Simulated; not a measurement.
**InSb: a faulty run and its cure**

Someone meant to compute InSb with PBE, plane waves and PAW and wrote this input.

```yaml
crystal:
  lattice:
    - [3.1329500943, 0.0, 0.0]
    - [0.0, 3.1422551427, 0.0]
    - [0.0, 0.0, 1.7052723533]
  atoms:
    - { symbol: In, position: [0.0, 0.0, 0.008805] }
    - { symbol: In, position: [0.5, 0.5, 0.991195] }
    - { symbol: Sb, position: [0.0, 0.5, 0.276997] }
    - { symbol: Sb, position: [0.5, 0.0, 0.723003] }
basis:
  ecutwfc: 420
kpoints:
  mp_grid: { grid: [8, 8, 14] }
hamiltonian:
  xc: pbe
scf:
  occupations: { method: gaussian, width: 0.1 }
  max_iter: 68
output:
  forces: true
  stress: true
  eigenvalues: true
```

Command:

```bash
dft run input.yaml --threads 1 --pin off --max-ram 2560MiB --backend cpu --events-out ev --progress --plain --runs-dir out
```

From the log (HF is the Harris–Foulkes energy, dr2 the density residual in eV):

```text
Pseudopotential: In, paw, valence charge 13, recommended cutoff 420 eV (normal)
Pseudopotential: Sb, paw, valence charge 15, recommended cutoff 420 eV (normal)
Crystal: 4 atoms, lattice volume = 16.788 Å³
Basis set: ecut = 420 eV, 317 PW (Γ), exchange–correlation on 48×48×24 points (8 copies of the dense FFT grid, shifted against one another)
Bands: 34, of which v1, the nominal top of the filled ones, is band 28 counted from 1 (27 counted from 0)
Symmetry: 8 space group operations
Space group: Pmmn (ITA 59), of the structure as read, at distance tolerance 2.6e-5 Å
k-points: 200 of 896
Initial density: superposition of atomic densities, corrected by the library's trained network
SCF iter   1: HF=-23840.948527 eV  Δρ=9.19e-1  dr2=7.56e1
SCF iter   2: HF=-23792.213820 eV  Δρ=5.13e-1  dr2=2.30e1
SCF iter   3: HF=-23779.358026 eV  Δρ=8.31e-2  dr2=8.22e-1
SCF iter   4: HF=-23779.084049 eV  Δρ=3.33e-2  dr2=1.52e-1
   ...
SCF iter   7: HF=-23779.023594 eV  Δρ=2.69e-4  dr2=9.90e-6
SCF iter   8: HF=-23779.023281 eV  Δρ=3.60e-5  dr2=7.01e-8
SCF iter   9: F=-23779.023281 eV  HF=-23779.023281 eV  Δρ=1.33e-5  dr2=2.31e-8
SCF 1 converged in 9 iterations: F = -23779.023281 eV  dr2 = 2.31e-8
SCF converged after 9 iterations
Free energy (F): -23779.023281 eV
E sigma→0 (E₀):  -23779.019596 eV
Entropy (-TS):   -0.007372 eV (-1.843 meV/atom)
Fermi energy:    85.017461 eV
--- Forces (eV/Å), atoms counted from 1 ---
  atom   1  In    -0.00000000     0.00000000     0.80021395
  atom   2  In     0.00000000    -0.00000000    -0.80021395
  atom   3  Sb    -0.00000000    -0.00000000    26.29322306
  atom   4  Sb     0.00000000     0.00000000   -26.29322306
--- Stress (GPa, compression-positive) ---
     6704.145117      -0.000000      -0.000000
       -0.000000    6704.574992       0.000000
       -0.000000       0.000000    6998.783632
  P = ⅓ Tr σ = 6802.5012 GPa (68025.012 kbar)
```

Problem. What is the cause?
A. A Hubbard U on a shell that the atom lacks
B. A functional's name that the program doesn't know
C. A smearing that washes the moments out
D. An atom listed twice
E. Lattice vectors converted from bohr twice

Solution. E. Every length is 0.529 of its true value, so the cell is crushed to 15 % of its volume. The cure is the vectors in angstrom.

Fix (which also takes the iteration limit of the reference run):

```diff
 crystal:
   lattice:
-    - [3.1329500943, 0.0, 0.0]
-    - [0.0, 3.1422551427, 0.0]
-    - [0.0, 0.0, 1.7052723533]
+    - [5.92042, 0.0, 0.0]
+    - [0.0, 5.938004, 0.0]
+    - [0.0, 0.0, 3.222499]
 scf:
-  max_iter: 68
```

Result of the mended run: a pressure of 0.04 GPa, a largest force of 0.060 eV/Å, no gap. The faulty run's energy lay 96.40 eV per atom higher.

The mended run took 46 s on 1 thread of Intel(R) Xeon(R) Processor @ 2.70GHz, on a shared host, peak memory 0.76 GiB.

This form isn't the usual stable structure of the compound.